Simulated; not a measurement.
Wanted: the native input for a run.

```yaml
Task: relaxation of cell and atoms
Functional: BLYP
Dispersion: D4
Potentials_or_basis: built-in PAW
Cutoff: "420 eV (not typed: the program's choice for these potentials)"
k_mesh: 8 × 8 × 8
Occupations: fermi-dirac, width 0.05 eV
Spin: no spin polarisation
```

LaSe:

```
La Se
1.0
     0.00000    3.03000    3.03000
     3.03000    0.00000    3.03000
     3.03000    3.03000    0.00000
La Se
1 1
Cartesian
  0.0000 0.0000 0.0000
  3.0300 3.0300 3.0300
```

One way to write it, as run:

input.yaml

```yaml
crystal:
  lattice:
    - [0.0, 3.03, 3.03]
    - [3.03, 0.0, 3.03]
    - [3.03, 3.03, 0.0]
  atoms:
    - { symbol: La, position: [0.0, 0.0, 0.0] }
    - { symbol: Se, position: [0.5, 0.5, 0.5] }
hamiltonian:
  xc: blyp
  pseudopotentials: { kind: paw }
  dispersion: d4
kpoints:
  mp_grid: { grid: [8, 8, 8] }
scf:
  occupations: { method: fermi_dirac, width: 0.05 }
output:
  forces: true
  stress: true
  write_density: true
  write_potential: true
  elf: true
  volumetric_format: npy
relax:
  f_tol: 0.01
  max_steps: 40
  cell: { stress_tol: 0.05 }
```

Potentials or basis: built-in PAW.

Command:

```bash
$ dft run input.yaml --threads 2 --pin off --max-ram 5632MiB --backend cpu --events-out ev --progress --plain --runs-dir out
```

Results of the run:

```json
{
  "Relaxed volume": "28.41 Å³/atom",
  "Relaxed cell": "a = 4.315 Å, b = 4.315 Å, c = 4.315 Å, α = 60.00°, β = 60.00°, γ = 60.00°",
  "Space group after relaxing (to 0.05 Å)": "Fm-3m (No. 225)",
  "Energy gained by relaxing": "2.7 meV/atom",
  "Ionic steps": "5",
  "Pressure after relaxing": "0.0 GPa",
  "Band gap on the k mesh": "none (metal or under the smearing width)"
}
```

Caveat: the plane-wave basis is chosen anew once the cell has moved, so the energies of steps on either side of that aren't comparable; pairwise dispersion overbinds metals, which lowers pressure and volume; the PAW data sets come from PBE, with cores solved anew for the run's functional, which leaves a small shift of forces and pressure.

Wall time 4.5 s on 2 threads of Arm Neoverse V2 (shared host), peak memory 0.36 GiB.
